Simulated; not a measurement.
Runs of the program on Mg3Sb2. It takes space group P-3m1 (No. 164, trigonal). The conventional cell has a = 4.582 Å, b = 4.582 Å, c = 7.244 Å, α = 90.00°, β = 90.00°, γ = 120.00°. Sb (site symmetry 3m) is surrounded by 7 Mg at 2.82 to 3.15 Å. Around Mg (site symmetry -3m) lie 6 Sb at 3.15 Å. Mg (site symmetry 3m) has 4 Sb at 2.82 to 2.86 Å as nearest neighbours.

```csv
potentials or basis,cutoff (eV),gap on the mesh (eV),pressure (GPa),relaxed volume (Å³/atom),largest force (eV/Å)
built-in PAW earlier set,620,0.21,0.0,26.58,0.01
NC,1143,0.21,0.0,(a),0.01
SPMS NC,762,0.20,0.0,26.57,-
built-in PAW earlier set,760,0.21,0.0,26.58,0.01
PseudoDojo standard (PBE files),1143,0.20,0.0,26.60,-
built-in PAW,420,0.21,0.0,26.60,-
JTH PAW,1950,0.21,0.0,26.61,-
PseudoDojo stringent (PBE files),1361,0.21,0.0,26.61,-
```

Alike in all rows: task relaxation of cell and atoms; level PBE; no spin polarisation; cell relaxed; k mesh 7 × 7 × 4; smearing fermi-dirac 0.05 eV.

Q: Estimate the missing entries.

A: (a) 26.59.

Caveats: odd divisions of the mesh miss points on the zone boundary, where band edges often lie, so the gap on the mesh can be too wide; the plane-wave basis is chosen anew once the cell has moved, so the energies of steps on either side of that aren't comparable; spin-orbit coupling is left out, which moves the levels of the heavy elements.

A k mesh can miss the band edges, and the runs leave out spin-orbit coupling on Sb.

The runs don't all hold the same shells in valence.

Timing: 8 timed runs behind this (PBE cell relaxation; inputs of 5 atoms) took 19 s to 2.6 min of wall time each (median 65 s), on 2 threads of Arm Neoverse V1. Launch command: `dft run input.yaml --threads 2 --pin off --max-ram 5632MiB --backend cpu --events-out ev --progress --plain --runs-dir out`. The hosts were shared with other jobs. The program was a development build.
